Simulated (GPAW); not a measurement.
# GdSe (P1) in GPAW: single point with PBE

Aim: the single point of GdSe with PBE.

Everything below comes from runs of GPAW 26.7.0. Logs are shortened: lines on timing, memory, paths and dates and some standing lists are left out, and cuts for length are marked. The log counts tension as positive stress, the text compression.

### Step 1. The cell of the first run

The typed cell holds 2 atoms: a = 4.081 Å, b = 4.081 Å, c = 4.081 Å, α = 60.00°, β = 60.00°, γ = 60.00°.

### Step 2. Single point, PBE, collinear spin, ferromagnetic start (atoms moved at random, drawn with an rms of 0.05 Å)

run.py reads:

```python
from ase.dft.bandgap import bandgap
from ase.io import read, write
from ase.units import GPa
from gpaw import GPAW, PW

atoms = read('POSCAR')
atoms.set_initial_magnetic_moments([7.0, 0.0])

calc = GPAW(mode=PW(800),
            xc='PBE',
            kpts={'size': (8, 8, 8), 'gamma': True},
            occupations={'name': 'fermi-dirac', 'width': 0.05},
            nbands=25,
            convergence={'density': 1e-05, 'energy': 1e-05},
            maxiter=150,
            txt='gpaw.txt')
atoms.calc = calc
energy = atoms.get_potential_energy()
forces = atoms.get_forces()
stress = atoms.get_stress()
calc.write('gs.gpw')
write('result.traj', atoms)
print(f'Energy: {energy:.6f} eV')
print('Forces (eV/A):')
print(forces.round(4))
print('Stress (GPa):', (stress / GPa).round(3))
print('Moments:', calc.get_magnetic_moments().round(3))
print('Fermi level:', round(calc.get_fermi_level(), 4), 'eV')
print(f'Gap: {bandgap(calc)[0]:.4f} eV, direct: {bandgap(calc, direct=True)[0]:.4f} eV')
```

POSCAR reads:

```
GdSe
1.0
    0.0000000000      2.8855000000      2.8855000000
    2.8855000000      0.0000000000      2.8855000000
    2.8855000000      2.8855000000      0.0000000000
Gd Se
1 1
Direct
    0.0047360000     -0.0086460000      0.0046620000
    0.5003210000      0.4999670000      0.5028510000
```

Potentials or basis: GPAW PAW data sets (gpaw-data 1.2.1), pw.

Command:

```sh
$ OMP_NUM_THREADS=1 python run.py
```

gpaw.txt:

```text
__  _  _
 | _ |_)|_||  |
 |__||  | ||/\| - 26.7.0

Input parameters:
  mode=PW(ecut=800.0),
  convergence={'density': 1e-05, 'energy': 1e-05},
  kpts=MonkhorstPack(size=(8, 8, 8), gamma=True),
  maxiter=150,
  nbands=25,
  occupations=Occupations(name='fermi-dirac', width=0.05),
  xc=XC(name='PBE')

Diagonalizing LCAO Hamiltonian
Converting LCAO to pw mode

                Se

       Gd

Atoms  # Å, Bohr magnetons
|   | symbol |         x |        y |         z |    initial magnetic moments |
|---|--------|-----------|----------|-----------|-----------------------------|
| 0 |     Gd | -0.011496 | 0.027118 | -0.011282 | ( 0.0000,  0.0000,  7.0000) |
| 1 |     Se |  2.893631 | 2.894653 |  2.886331 | ( 0.0000,  0.0000,  0.0000) |

Unit cell  # Å
| periodic |        x |        y |        z |  lengths |    angles |
|----------|----------|----------|----------|----------|-----------|
|      yes | 0.000000 | 2.885500 | 2.885500 | 4.080713 | 60.000000 |
|      yes | 2.885500 | 0.000000 | 2.885500 | 4.080713 | 60.000000 |
|      yes | 2.885500 | 2.885500 | 0.000000 | 4.080713 | 60.000000 |

Number of symmetries: 1
Symmetry operations  # r_c * U_cc + t_c -> r_c
|   | kind |            matrix            |
|---|------|------------------------------|
| 0 |  E   |  1, 0, 0,  0, 1, 0,  0, 0, 1 |

BZ-sampling:
  Number of BZ points: 512
  Number of IBZ points: 260

  Monkhorst-Pack size: [8, 8, 8]
  Monkhorst-Pack shift: [0.0625, 0.0625, 0.0625]

K-points  # in reciprocal-cell coordinates
|     |                                coordinates |     weight |
|-----|--------------------------------------------|------------|
|   0 | (  0.00000000,   0.00000000,   0.00000000) | 0.00195312 |
|   1 | (  0.00000000,   0.00000000,   0.12500000) | 0.00390625 |
|   2 | (  0.00000000,   0.00000000,   0.25000000) | 0.00390625 |
|   3 | (  0.00000000,   0.00000000,   0.37500000) | 0.00390625 |
|   4 | (  0.00000000,   0.00000000,   0.50000000) | 0.00195312 |
|   5 | (  0.00000000,   0.12500000,  -0.37500000) | 0.00390625 |
|   6 | (  0.00000000,   0.12500000,  -0.25000000) | 0.00390625 |
|   7 | (  0.00000000,   0.12500000,  -0.12500000) | 0.00390625 |
|   8 | (  0.00000000,   0.12500000,   0.00000000) | 0.00390625 |
|   9 | (  0.00000000,   0.12500000,   0.12500000) | 0.00390625 |
| ... |                                            |            |
| 259 | (  0.50000000,   0.50000000,   0.50000000) | 0.00195312 |

Plane wave coefficients: 2501
Cutoff: 800.0 eV

Spin-components: 2 (collinear spins)
Bands:           25
Projectors:      13
Spin-degeneracy: 1
Datatype:        complex128

Density:
  Valence electrons: 24.0
  Components: 2
  Grid points: [27 27 27]
  Charge: 0.0  # |e|

Potential:
  Grid points: [27 27 27]

species:
  Gd:
    name:    Gadolinium
    Z:       64.0
    valence: 18
    core:    46
    charge:  0.0  # [|e|]
    compensation charges:
      type: gauss
      rc: 0.35  # [Å]
      lmax: 2
    cutoffs:
      filter: 1.17  # [Å]
      core: 1.83  # [Å]
    projectors
    | kind |    occ | energy [eV] | rcut [Å] |
    |------|--------|-------------|----------|
    |   5s |  2.000 |     -49.740 |    1.164 |
    |   6s |  2.000 |      -4.126 |    1.164 |
    |   5p |  6.000 |     -27.264 |    1.164 |
    |   6p |  0.000 |      -1.333 |    1.164 |
    |   5d |  1.000 |      -2.532 |    1.164 |
    |   4f |  7.000 |      -8.689 |    1.164 |
    |    d |        |      24.679 |    1.164 |
    |    f |        |      18.522 |    1.164 |

    Using partial waves for Gd as LCAO basis

  Se:
    name:    Selenium
    Z:       34.0
    valence: 6
    core:    28
    charge:  0.0  # [|e|]
    compensation charges:
      type: gauss
      rc: 0.27  # [Å]
      lmax: 2
    cutoffs:
      filter: 1.77  # [Å]
      core: 2.67  # [Å]
    projectors
    | kind |    occ | energy [eV] | rcut [Å] |
    |------|--------|-------------|----------|
    |   4s |  2.000 |     -17.277 |    0.847 |
    |   4p |  4.000 |      -6.512 |    1.005 |
    |    s |        |       9.935 |    0.847 |
    |    p |        |      20.699 |    1.005 |
    |    d |        |       0.000 |    0.847 |

    Using partial waves for Se as LCAO basis

Reference energy: -372805.106056  # eV

eigensolver:
  PPCG
  Converge bands: occupied
  niter=2

density mixing:
  MSR1-Mixer
  Pratt-step length: 0.05
  Maximum mixing coefficient: 0.75
  Old densities: 10
  SVD Regularization: 0.005
  Good broyden scale: 1.0
  Trust region scale: 1.0
  Backstep threshold: 4.0
  History deletion threshold: 6.0
  Fourier metric: weight=20.0, sigma=0.015

occupation numbers:
  Fermi-Dirac:
    width: 0.0500  # eV

poisson solver:
  ecut: 6400.0  # eV

xc functional:
[... 7 lines left out ...]

SCF iterations
|iter     | |      energy | eigst |  dens |  magmom |
|---------|-|-------------|-------|-------|---------|
|iter:   1| |  -28.767347 | +0.33 |       |  +6.9971|
|iter:   2| |  -22.649379 | -0.72 | -0.45 |  +6.9022|
|iter:   3| |  -21.796769 | -1.57 | -1.06 |  +6.9197|
|iter:   4| |  -20.860222 | -0.89 | -1.13 |  +6.9920|
|iter:   5| |  -20.844317 | -3.08 | -1.32 |  +6.9637|
|iter:   6| |  -20.918361 | -2.66 | -1.37 |  +6.8790|
|iter:   7| |  -20.918147 | -1.93 | -1.45 |  +6.7277|
|iter:   8| |  -20.880561 | -2.19 | -1.61 |  +6.7478|
|iter:   9| |  -20.870530 | -3.16 | -1.85 |  +6.7331|
|iter:  10| |  -20.871348 | -4.94 | -2.03 |  +6.7240|
|iter:  11| |  -20.873869 | -4.65 | -2.10 |  +6.7148|
|iter:  12| |  -20.875835 | -4.60 | -2.21 |  +6.7109|
|iter:  13| |  -20.876727 | -5.12 | -2.34 |  +6.7515|
|iter:  14| |  -20.876616 | -5.30 | -2.90 |  +6.7577|
|iter:  15| |  -20.876591c| -6.64 | -3.37 |  +6.7619|
|iter:  16| |  -20.876577c| -7.63c| -3.86 |  +6.7643|
|iter:  17| |  -20.876576c| -7.98c| -4.42 |  +6.7645|
|iter:  18| |  -20.876574c| -7.99c| -4.85 |  +6.7646|
|iter:  19| |  -20.876574c| -8.77c| -5.49c|  +6.7646|

Converged in 19 steps
Energy contributions relative to reference atoms: (reference = -372805.106056)

Energy contributions:
  Kinetic:          60.397431
  Coulomb:         -53.955188
  Zero:             -0.882476
  External:          0.000000
  Xc:              -26.429894
  Entropy:          -0.012894
  Spinorbit:         0.000000
  ----------------------------
  Free energy:     -20.883021
  Extrapolated:    -20.876574

dipole moment: (-0.266036, -31.381529, -0.266275)  # |e|*Ang

Total magnetic moment: (0.000000, 0.000000, 6.764647)

Local magnetic moments
|        x |        y |         z |
|----------|----------|-----------|
| 0.000000 | 0.000000 |  6.687770 |  # Gd   0
| 0.000000 | 0.000000 | -0.023282 |  # Se   1

Fermi level: 10.526
Eigenvalues  # (at kpt = [0.000, 0.000, 0.000])
| band index |      eig [eV] | occ [0-1] |      eig [eV] | occ [0-1] |
|------------|---------------|-----------|---------------|-----------|
|          0 |       -35.016 |     1.000 |       -32.001 |     1.000 |
|        ... |               |           |               |           |
|          5 |         5.678 |     1.000 |         7.474 |     1.000 |
|          6 |         5.678 |     1.000 |         7.474 |     1.000 |
|          7 |         5.678 |     1.000 |         7.474 |     1.000 |
|          8 |         5.976 |     1.000 |        10.841 |     0.002 |
|          9 |         6.037 |     1.000 |        10.933 |     0.000 |
|         10 |         6.037 |     1.000 |        10.934 |     0.000 |
|         11 |         6.037 |     1.000 |        10.936 |     0.000 |
|         12 |         8.164 |     1.000 |        11.109 |     0.000 |
|         13 |         8.165 |     1.000 |        11.109 |     0.000 |
|         14 |         8.165 |     1.000 |        11.109 |     0.000 |
|         15 |        10.421 |     0.892 |        11.489 |     0.000 |
|         16 |        10.423 |     0.888 |        11.490 |     0.000 |
|         17 |        10.428 |     0.876 |        11.494 |     0.000 |
|         18 |        11.256 |     0.000 |        11.591 |     0.000 |
|         19 |        11.258 |     0.000 |        11.920 |     0.000 |
|         20 |        11.380 |     0.000 |        11.923 |     0.000 |
|        ... |               |           |               |           |
|         24 |        23.536 |     0.000 |        24.267 |     0.000 |

No gap
No difference between direct/indirect transitions

Forces  # eV/Ang
|        x |        y |        z |
|----------|----------|----------|
|  0.14178 | -0.12975 |  0.08743 |  # Gd   0
| -0.14179 |  0.12976 | -0.08744 |  # Se   1

Stress tensor  # eV/Ang^3
|         x |         y |         z |
|-----------|-----------|-----------|
| -0.019666 | -0.000065 |  0.000044 |
| -0.000065 | -0.019620 | -0.000040 |
|  0.000044 | -0.000040 | -0.019489 |

# Writing to gs.gpw (mode='')
```

Wall time 16 min (1 thread of Arm Neoverse V2, shared host); peak memory 0.91 GiB.

Results:

```
Free energy            : -20.8830 eV
Pressure               : 3.1 GPa
Largest force          : 0.211 eV/Å
Band gap on the k mesh : none (metal or under the smearing width)
Net moment             : 6.76 μB per cell
Site moments           : Gd +6.69; Se -0.02 μB
```

Forces in eV/Å, atoms in the order of the input:
```
Gd   0.142 -0.130  0.087
Se  -0.142  0.130 -0.087
```

Caveat: one-centre terms of the f shell are cut off; spin-orbit coupling is left out, which moves the levels of the heavy elements; a cell with one magnetic atom can't hold antiferromagnetic order, which such compounds often take; without U or exact exchange the f levels are misplaced, which can shift volumes. The state reached can hang on the start; a lower one may exist.
